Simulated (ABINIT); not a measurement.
# HfN (Fm-3m) in ABINIT: a series of runs

The runs below take HfN through single point, relaxation of the atoms, with PBE.

Program: ABINIT 10.8.3 (patched build). These are calculated values, not measurements. Logs are shortened: lines on timing, memory, paths and dates and some standing lists are left out, and cuts for length are marked. The log counts tension as positive stress, the text compression.

**1. The undisturbed crystal**

It takes space group Fm-3m (No. 225, cubic). The conventional cell has a = 4.512 Å, b = 4.512 Å, c = 4.512 Å, α = 90.00°, β = 90.00°, γ = 90.00°. Hf (site symmetry m-3m) is surrounded by 6 N at 2.26 Å. Around N (site symmetry m-3m) lie 6 Hf at 2.26 Å.

**2. Single point, PBE, 11.48 Å³/atom (shear strain of 0 %)**

Input file run.abi:

```
# Pseudopotentials
pp_dirpath "./"
pseudos "Hf.GGA_PBE-JTH.xml, N.GGA_PBE-JTH.xml"

# Structure
acell 3*1.0 Angstrom
rprim
     0.0000000000     2.2560000000     2.2560000000
     2.2560000000     0.0000000000     2.2560000000
     2.2560000000     2.2560000000     0.0000000000
ntypat 2
znucl 72 7
natom 2
typat 1 2
xcart
     0.0000000000     0.0000000000     0.0000000000
     2.2560000000     2.2560000000     2.2560000000 Angstrom

# Plane-wave basis
ecut 26.0
pawecutdg 48.0
pawxcdev 0

# k points
kptopt 1
ngkpt 6 6 6
nshiftk 1
shiftk 0.0 0.0 0.0

# Exchange and correlation
ixc 11

# Bands and occupations
nband 13
occopt 3
tsmear 0.05 eV

# SCF cycle
nstep 100
tolvrs 1.0e-9

# Output
iomode 3
prtwf 0
prtden 0
prteig 0
prtebands 0
enunit 1
```

Potentials or basis: JTH PAW PBE v2.0.

Run with:

```console
$ abinit run.abi > log 2>&1
```

run.abo:

```text
.Version 10.8.3 of ABINIT
 Symmetries : space group Fm -3 m (#225); Bravais cF (face-center cubic)
================================================================================
 Values of the parameters that define the memory need of the present run
     intxc =       0    ionmov =       0      iscf =      17    lmnmax =      18
     lnmax =       6     mgfft =      30  mpssoang =       3    mqgrid =    3001
     natom =       2  nloc_mem =       2    nspden =       1   nspinor =       1
    nsppol =       1      nsym =      48    n1xccc =       1    ntypat =       2
    occopt =       3   xclevel =       2
       mpw =        1002          nfft =       27000          nkpt =          16
 PAW method is used; the additional fine FFT grid is defined by:
   mgfftf=        40    nfftf =     64000
================================================================================
================================================================================

--------------------------------------------------------------------------------
------------- Echo of variables that govern the present computation ------------
--------------------------------------------------------------------------------
 -outvars: echo values of preprocessed input variables --------
            acell      1.8897261259E+00  1.8897261259E+00  1.8897261259E+00 Bohr
              amu      1.78490000E+02  1.40067400E+01
             ecut      2.60000000E+01 Hartree
           enunit           1
              ixc          11
         kptrlatt        6    0    0      0    6    0      0    0    6
          kptrlen      3.61746394E+01
            natom           2
            nband          13
            ngfft          30      30      30
          ngfftdg          40      40      40
             nkpt          16
            nstep         100
             nsym          48
           ntypat           2
           occopt           3
        pawecutdg      4.80000000E+01 Hartree
         pawxcdev           0
           prtden           0
        prtebands           0
           prteig           0
            prtwf           0
            rprim      0.0000000000E+00  2.2560000000E+00  2.2560000000E+00
                       2.2560000000E+00  0.0000000000E+00  2.2560000000E+00
                       2.2560000000E+00  2.2560000000E+00  0.0000000000E+00
          spgroup         225
           tolvrs      1.00000000E-09
           tsmear      1.83746611E-03 Hartree
            typat      1  2
           useylm           1
           xangst      0.0000000000E+00  0.0000000000E+00  0.0000000000E+00
                       2.2560000000E+00  2.2560000000E+00  2.2560000000E+00
            xcart      0.0000000000E+00  0.0000000000E+00  0.0000000000E+00
                       4.2632221400E+00  4.2632221400E+00  4.2632221400E+00
             xred      0.0000000000E+00  0.0000000000E+00  0.0000000000E+00
                       5.0000000000E-01  5.0000000000E-01  5.0000000000E-01
            znucl       72.00000    7.00000

================================================================================

 chkinp: Checking input parameters for consistency.

================================================================================
== DATASET  1 ==================================================================

--- !DatasetInfo
iteration_state: {dtset: 1, }
dimensions: {natom: 2, nkpt: 16, mband: 13, nsppol: 1, nspinor: 1, nspden: 1, mpw: 1002, }
cutoff_energies: {ecut:  26.0, pawecutdg:  48.0, }
electrons: {nelect:   1.70000000E+01, charge:   0.00000000E+00, occopt:   3.00000000E+00, tsmear:   1.83746611E-03, }
meta: {optdriver: 0, ionmov: 0, optcell: 0, iscf: 17, paral_kgb: 0, }
...

 Exchange-correlation functional for the present dataset will be:
  GGA: Perdew-Burke-Ernzerhof functional - ixc=11
  J.P.Perdew, K.Burke, M.Ernzerhof, PRL 77, 3865 (1996)

 Real(R)+Recip(G) space primitive vectors, cartesian coordinates (Bohr,Bohr^-1):
 R(1)=  0.0000000  4.2632221  4.2632221  G(1)= -0.1172822  0.1172822  0.1172822
 R(2)=  4.2632221  0.0000000  4.2632221  G(2)=  0.1172822 -0.1172822  0.1172822
 R(3)=  4.2632221  4.2632221  0.0000000  G(3)=  0.1172822  0.1172822 -0.1172822
 Unit cell volume ucvol=  1.5496866E+02 bohr^3
 Angles (23,13,12)=  6.00000000E+01  6.00000000E+01  6.00000000E+01 degrees

 Coarse grid specifications (used for wave-functions):

 getcut: wavevector=  0.0000  0.0000  0.0000  ngfft=  30  30  30
         ecut(hartree)=     26.000   => boxcut(ratio)=   2.17019

 Fine grid specifications (used for densities):

 getcut: wavevector=  0.0000  0.0000  0.0000  ngfft=  40  40  40
         ecut(hartree)=     48.000   => boxcut(ratio)=   2.12726

--- Pseudopotential description ------------------------------------------------
- pspini: atom type   1  psp file is ./Hf.GGA_PBE-JTH.xml
 Pseudopotential format is: paw10
 basis_size (lnmax)=  6 (lmn_size= 18), orbitals=   0   0   1   1   2   2
 Spheres core radius: rc_sph= 2.41119446
 Shapefunction is SIN type: shapef(r)=[sin(pi*r/rshp)/(pi*r/rshp)]**2
 Radius for shape functions =  2.41119446
 Compensation charge density is not taken into account in XC energy/potential

- pspini: atom type   2  psp file is ./N.GGA_PBE-JTH.xml
 Pseudopotential format is: paw10
 basis_size (lnmax)=  4 (lmn_size=  8), orbitals=   0   0   1   1
 Spheres core radius: rc_sph= 1.20497474
 Shapefunction is SIN type: shapef(r)=[sin(pi*r/rshp)/(pi*r/rshp)]**2
 Radius for shape functions =  1.00243812
 Compensation charge density is not taken into account in XC energy/potential

   1.63067352E+03                                ecore*ucvol(ha*bohr**3)
--------------------------------------------------------------------------------

================================================================================

--- !BeginCycle
iteration_state: {dtset: 1, }
solver: {iscf: 17, nstep: 100, nline: 4, wfoptalg: 10, }
tolerances: {tolvrs: 1.00E-09, }
...

     iter   Etot(hartree)      deltaE(h)  residm     nres2
 ETOT  1  -58.320974603261    -5.832E+01 3.932E+00 4.150E+00
 ETOT  2  -60.227280319303    -1.906E+00 3.893E-01 1.775E+01
 ETOT  3  -60.211859930167     1.542E-02 3.986E-02 9.640E+00
 ETOT  4  -60.191280949623     2.058E-02 2.052E-02 5.492E-01
 ETOT  5  -60.193365602754    -2.085E-03 5.018E-03 2.122E-01
 ETOT  6  -60.193066525672     2.991E-04 6.124E-04 5.300E-02
 ETOT  7  -60.192986468691     8.006E-05 2.860E-04 3.037E-02
 ETOT  8  -60.192971177582     1.529E-05 1.485E-04 4.893E-03
 ETOT  9  -60.192964890677     6.287E-06 6.055E-05 6.483E-04
 ETOT 10  -60.192963330081     1.561E-06 5.925E-05 7.588E-05
 ETOT 11  -60.192963443315    -1.132E-07 1.257E-05 4.677E-05
 ETOT 12  -60.192963397935     4.538E-08 6.449E-06 1.663E-05
 ETOT 13  -60.192963392355     5.580E-09 2.725E-06 7.931E-06
 ETOT 14  -60.192963383081     9.274E-09 8.283E-07 2.152E-07
 ETOT 15  -60.192963383486    -4.047E-10 6.008E-07 1.741E-08
 ETOT 16  -60.192963383597    -1.113E-10 2.511E-07 2.190E-09
 ETOT 17  -60.192963383599    -1.499E-12 1.323E-07 5.226E-10

 At SCF step   17       nres2   =  5.23E-10 < tolvrs=  1.00E-09 =>converged.

 Cartesian components of stress tensor (hartree/bohr^3)
  sigma(1 1)= -1.57625043E-04  sigma(3 2)=  0.00000000E+00
  sigma(2 2)= -1.57625043E-04  sigma(3 1)=  0.00000000E+00
  sigma(3 3)= -1.57625043E-04  sigma(2 1)=  0.00000000E+00

--- !ResultsGS
iteration_state: {dtset: 1, }
comment   : Summary of ground state results
lattice_vectors:
- [  0.0000000,   4.2632221,   4.2632221, ]
- [  4.2632221,   0.0000000,   4.2632221, ]
- [  4.2632221,   4.2632221,   0.0000000, ]
lattice_lengths: [   6.02911,    6.02911,    6.02911, ]
lattice_angles: [ 60.000,  60.000,  60.000, ] # degrees, (23, 13, 12)
lattice_volume:   1.5496866E+02
convergence: {deltae: -1.499E-12, res2:  5.226E-10, residm:  1.323E-07, diffor: null, }
etotal    :  -6.01929634E+01
entropy   :   0.00000000E+00
fermie    :   9.64484331E-02
cartesian_stress_tensor: # hartree/bohr^3
- [ -1.57625043E-04,   0.00000000E+00,   0.00000000E+00, ]
- [  0.00000000E+00,  -1.57625043E-04,   0.00000000E+00, ]
- [  0.00000000E+00,   0.00000000E+00,  -1.57625043E-04, ]
pressure_GPa:   4.6375E+00
xred      :
- [  0.0000E+00,   0.0000E+00,   0.0000E+00, Hf]
- [  5.0000E-01,   5.0000E-01,   5.0000E-01,  N]
cartesian_forces: # hartree/bohr
- [ -0.00000000E+00,  -0.00000000E+00,  -0.00000000E+00, ]
- [ -0.00000000E+00,  -0.00000000E+00,  -0.00000000E+00, ]
force_length_stats: {min:   0.00000000E+00, max:   0.00000000E+00, mean:   0.00000000E+00, }
...

 Integrated electronic density in atomic spheres:
 ------------------------------------------------
 Atom  Sphere_radius  Integrated_density
    1        2.41119          9.67945995
    2        1.20497          2.57793101

================================================================================

 ----iterations are completed or convergence reached----

 Mean square residual over all n,k,spin=   14.401E-10; max=  13.225E-08
 reduced coordinates (array xred) for    2 atoms
       0.000000000000      0.000000000000      0.000000000000
       0.500000000000      0.500000000000      0.500000000000
 rms dE/dt=  0.0000E+00; max dE/dt=  0.0000E+00; dE/dt below (all hartree)
    1       0.000000000000      0.000000000000      0.000000000000
    2       0.000000000000      0.000000000000      0.000000000000

 cartesian coordinates (angstrom) at end:
    1      0.00000000000000     0.00000000000000     0.00000000000000
    2      2.25600000000000     2.25600000000000     2.25600000000000

 cartesian forces (hartree/bohr) at end:
    1     -0.00000000000000    -0.00000000000000    -0.00000000000000
    2     -0.00000000000000    -0.00000000000000    -0.00000000000000
 frms,max,avg= 0.0000000E+00 0.0000000E+00   0.000E+00  0.000E+00  0.000E+00 h/b

 cartesian forces (eV/Angstrom) at end:
    1     -0.00000000000000    -0.00000000000000    -0.00000000000000
    2     -0.00000000000000    -0.00000000000000    -0.00000000000000
 frms,max,avg= 0.0000000E+00 0.0000000E+00   0.000E+00  0.000E+00  0.000E+00 e/A
 length scales=  1.889726125908  1.889726125908  1.889726125908 bohr
              =  1.000000000000  1.000000000000  1.000000000000 angstroms
 Fermi (or HOMO) energy (eV) =   2.62450   Average Vxc (eV)= -12.88239
 Eigenvalues (   eV  ) for nkpt=  16  k points:
 kpt#   1, nband= 13, wtk=  0.00463, kpt=  0.0000  0.0000  0.0000 (reduced coord)
 -60.28748  -28.66814  -28.66814  -28.66814  -15.05849   -0.55708   -0.55708   -0.55708
   2.10701    2.10701    2.10701    4.29181    4.43795
 prteigrs : prtvol=0 or 1, do not print more k-points.

--- !EnergyTerms
iteration_state     : {dtset: 1, }
comment             : Components of total free energy in Hartree
kinetic             :  1.13960539010549E+01
hartree             :  6.05903988454024E+00
xc                  : -1.18200674324612E+01
Ewald energy        : -5.31059376545141E+01
psp_core            :  1.05226017666266E+01
local_psp           : -4.40188257089310E+00
PAW spherical_terms : -1.88426905348970E+01
internal            : -6.01928826405436E+01
'-kT*entropy'       : -8.19085527851360E-05
total_energy        : -6.01929645490964E+01
total_energy_eV     : -1.63793400763610E+03
...

--- !EnergyTermsDC
iteration_state     : {dtset: 1, }
comment             : '"Double-counting" decomposition of free energy'
band_energy         : -1.25028027328696E+01
Ewald energy        : -5.31059376545141E+01
psp_core            :  1.05226017666266E+01
xc_dc               : -1.06472506184249E+01
PAW spherical_terms :  5.54050776413588E+00
internal            : -6.01928814750461E+01
'-kT*entropy'       : -8.19085527851360E-05
total_energy_dc     : -6.01929633835989E+01
total_energy_dc_eV  : -1.63793397592130E+03
...

--- !EnergyTermsWithPAWCore
iteration_state     : {dtset: 1, }
comment             : 'Components of total free energy, including PAW core contributions'
Total energy        : -1.51333746503648E+04
Total energy DC     : -1.51333746491993E+04
Total energy (eV)   : -4.11800102816215E+05
Total energy DC (eV): -4.11800102784500E+05
...

 Cartesian components of stress tensor (hartree/bohr^3)
  sigma(1 1)= -1.57625043E-04  sigma(3 2)=  0.00000000E+00
  sigma(2 2)= -1.57625043E-04  sigma(3 1)=  0.00000000E+00
  sigma(3 3)= -1.57625043E-04  sigma(2 1)=  0.00000000E+00

-Cartesian components of stress tensor (GPa)         [Pressure=  4.6375E+00 GPa]
- sigma(1 1)= -4.63748888E+00  sigma(3 2)=  0.00000000E+00
- sigma(2 2)= -4.63748888E+00  sigma(3 1)=  0.00000000E+00
- sigma(3 3)= -4.63748888E+00  sigma(2 1)=  0.00000000E+00

== END DATASET(S) ==============================================================
================================================================================

 -outvars: echo values of variables after computation  --------
            acell      1.8897261259E+00  1.8897261259E+00  1.8897261259E+00 Bohr
           etotal     -6.0192963384E+01
            fcart     -0.0000000000E+00 -0.0000000000E+00 -0.0000000000E+00
                      -0.0000000000E+00 -0.0000000000E+00 -0.0000000000E+00
            rprim      0.0000000000E+00  2.2560000000E+00  2.2560000000E+00
                       2.2560000000E+00  0.0000000000E+00  2.2560000000E+00
                       2.2560000000E+00  2.2560000000E+00  0.0000000000E+00
           strten     -1.5762504306E-04 -1.5762504306E-04 -1.5762504306E-04
                       0.0000000000E+00  0.0000000000E+00  0.0000000000E+00
           xangst      0.0000000000E+00  0.0000000000E+00  0.0000000000E+00
                       2.2560000000E+00  2.2560000000E+00  2.2560000000E+00
             xred      0.0000000000E+00  0.0000000000E+00  0.0000000000E+00
                       5.0000000000E-01  5.0000000000E-01  5.0000000000E-01
 Calculation completed.
```

It took 20 s on 1 thread of Arm Neoverse N1, shared host; peak memory 0.11 GiB.

Results:

| Item | Value |
| --- | --- |
| Free energy | -1637.9340 eV |
| Pressure | 4.6 GPa |
| Band gap on the k mesh | none (metal or under the smearing width) |
| Valence electrons inside the program's atomic spheres | Hf 9.68; N 2.58 |

Caveat: the k mesh is coarse (spacing up to 0.40 Å⁻¹), so the values aren't converged.

**3. Relaxation of the atoms, PBE, 11.48 Å³/atom (shear strain of -4 %)**

Edit run.abi of step 2 so:

```diff
@@ -7,5 +7,5 @@
 rprim
-     0.0000000000     2.2560000000     2.2560000000
-     2.2560000000     0.0000000000     2.2560000000
-     2.2560000000     2.2560000000     0.0000000000
+    -0.0451200000     2.2560000000     2.2560000000
+     2.2560000000    -0.0451200000     2.2560000000
+     2.2108800000     2.2108800000     0.0000000000
 ntypat 2
@@ -16,3 +16,6 @@
      0.0000000000     0.0000000000     0.0000000000
-     2.2560000000     2.2560000000     2.2560000000 Angstrom
+     2.2108800000     2.2108800000     2.2560000000 Angstrom
+chkprim 0
+chksymtnons 0
+tolsym 1.0e-6
 
@@ -48 +51,6 @@
 enunit 1
+
+# Relaxation
+ionmov 3
+ntime 60
+tolmxf 5.0e-5
```

Potentials or basis: JTH PAW PBE v2.0.

Run with:

```console
$ abinit run.abi > log 2>&1
```

Run time: 45 s. Hardware: 1 thread of Arm Neoverse N1, shared host; peak memory 0.13 GiB.

The run converged. Its results:

| Item | Value |
| --- | --- |
| Free energy | -1637.9157 eV |
| Pressure after relaxing | 4.8 GPa |
| Band gap on the k mesh | none (metal or under the smearing width) |
| Valence electrons inside the program's atomic spheres | Hf 9.67; N 2.57 |

Caveat: the k mesh is coarse (spacing up to 0.41 Å⁻¹), so the values aren't converged; the relaxation stopped at its first step, so nothing moved.
